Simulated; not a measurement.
Here is a calculation.

Contents of input.yaml:

```yaml
crystal:
  lattice:
    - [0.0, 2.92585, 2.92585]
    - [2.92585, 0.0, 2.92585]
    - [2.92585, 2.92585, 0.0]
  atoms:
    - { symbol: Hg, position: [0.0, 0.0, 0.0] }
    - { symbol: S, position: [0.75, 0.75, 0.75] }
hamiltonian:
  xc: pbesol
  pseudopotentials: { kind: paw }
kpoints:
  mp_grid: { grid: [8, 8, 8] }
  band_path:
    path:
      - [[0.0, 0.0, 0.0], [0.5, 0.0, 0.5], [0.5, 0.25, 0.75], [0.375, 0.375, 0.75], [0.0, 0.0, 0.0], [0.5, 0.5, 0.5], [0.625, 0.25, 0.625], [0.5, 0.25, 0.75], [0.5, 0.5, 0.5], [0.375, 0.375, 0.75]]
      - [[0.625, 0.25, 0.625], [0.5, 0.0, 0.5]]
    npoints: 14
scf:
  occupations: { method: fermi_dirac, width: 0.05 }
  n_extra_bands: 6
output:
  forces: true
  stress: true
  eigenvalues: true
  fatbands: false
```

Potentials or basis: built-in PAW.

Launch:

```bash
$ dft run input.yaml --threads 2 --pin off --max-ram 5632MiB --backend cpu --events-out ev --progress --plain --runs-dir out
```

Predict the band gap on the k mesh.

none (metal or under the smearing width).

What does it give for the pressure?

0.8 GPa.

Levels at the corners of the path, in eV from the Fermi level:
```tsv
point	band 11	band 12	band 13	band 14	band 15	band 16
Γ	-0.61	-0.06	-0.06	-0.06	5.84	5.84
X	-4.97	-2.42	-2.42	3.11	3.22	8.28
W	-5.26	-2.93	-2.42	3.73	5.12	6.57
K	-5.21	-2.98	-1.97	3.21	4.54	7.90
Γ	-0.61	-0.06	-0.06	-0.06	5.84	5.84
L	-5.65	-1.05	-1.05	1.45	6.59	6.59
U	-5.21	-2.98	-1.97	3.21	4.54	7.90
W	-5.26	-2.93	-2.42	3.73	5.12	6.57
L	-5.65	-1.05	-1.05	1.45	6.59	6.59
K	-5.21	-2.98	-1.97	3.21	4.54	7.90
U	-5.21	-2.98	-1.97	3.21	4.54	7.90
X	-4.97	-2.42	-2.42	3.11	3.22	8.28
```

Caveat: spin-orbit coupling is left out, which moves the levels of the heavy elements; the PAW data sets come from PBE, with cores solved anew for the run's functional, which leaves a small shift of forces and pressure.

The PBEsol band structure behind this (2 atoms in its input) took 6.3 s of wall time on 2 threads of Intel Xeon at 2.5 GHz (Skylake/Cascade Lake), with a peak memory of 0.36 GiB. The host was shared with other jobs. The program was a development build.
